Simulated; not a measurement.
Pb: the effect of target pressure

The system is Pb.

```xyz
1
Lattice="0.0000 2.4750 2.4750 2.4750 0.0000 2.4750 2.4750 2.4750 0.0000" Properties=species:S:1:pos:R:3 pbc="T T T"
Pb    0.0000    0.0000    0.0000
```

Alike in all runs:

* Program: an electronic-structure code
* Task: relaxation of cell and atoms
* Functional: PBEsol
* Potentials or basis: all-electron LAPW, scalar-relativistic
* Basis error allowed: 0.001 eV/atom
* k mesh: 9 × 9 × 9
* Occupations: fermi-dirac, width 0.05 eV
* Spin: no spin polarisation

Each run relaxes the cell or the atoms first.

Task: One run gave: relaxed volume 25.91 Å³/atom. Which target pressure did it use?
A. 30 GPa
B. 0 GPa
C. 5 GPa
D. 10 GPa
E. 20 GPa

Result: D.

| target pressure | relaxed volume (Å³/atom) |
| --- | --- |
| 0 GPa | 29.94 |
| 5 GPa | 27.57 |
| 10 GPa | 25.91 |
| 20 GPa | 23.70 |
| 30 GPa | 22.21 |

Caveats: the volume moved by over 15 % (some runs).

Run times: 5 timed runs behind this (PBEsol cell relaxation) took 8.7 to 14 s of wall time each (median 11 s), on one thread of Arm Neoverse V2. The hosts were shared with other jobs. The program was a development build.
